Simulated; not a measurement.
## CaBC: moving Ca off its site

CaBC, P6_3/mmc, a = 2.962 Å, c = 8.193 Å. The structure is a Materials Project entry; whether it is the stable form wasn't checked. The program: PBE, PAW, 420 eV, Γ-centred 18×18×6 mesh on 6 atoms, Gaussian smearing 0.15 eV; no spin polarisation.

```
CELL_PARAMETERS angstrom
2.96198 0.00000 0.00000
-1.48099 2.56515 0.00000
0.00000 0.00000 8.19338
ATOMIC_POSITIONS crystal
Ca 0.00000 0.00000 0.00000
Ca 0.00000 0.00000 0.50000
B 0.66667 0.33333 0.25000
B 0.33333 0.66667 0.75000
C 0.66667 0.33333 0.75000
C 0.33333 0.66667 0.25000
```

Atom 1 (Ca) moves by x along the unit vector (0.000, 0.000, 1.000), with its periodic images; all else is held. y is the free energy of the cell over the start, F the force along the path summed over the moved atoms. Symmetry makes y even in x.

| x (Å) | y (meV) | F (eV/Å) |
| --- | --- | --- |
| -0.600 | ? | ? |
| -0.360 | 646.2 | 3.81 |
| -0.120 | 67.7 | 1.14 |
| 0.000 | 0.0 | 0.00 |
| 0.240 | 277.1 | -2.38 |
| 0.480 | 1203.7 | -5.53 |
| 0.540 | 1564.7 | -6.52 |

Task: Fit y = c2 x² + c4 x⁴ to the energies of the other rows, give the force constant, and predict energy and force of the missing row.

Result: Least squares on the rows shown. y = 4681.4 x² + 2349.9 x⁴. The force constant is 2 c2 = 9.36 eV/Å² (for all images moving together, not for a lone atom). The force −dy/dx at the missing row is 7.65 eV/Å (computed 7.60). At x = -0.600 the fit asked for gives 1989.9 meV. The run gave 1988.0 meV, so the fit is 1.9 meV too high, a small miss on the scale of the series.

Cost: 7 runs of about 5.6 core-minutes in all, on Arm Neoverse N1 (shared hosts).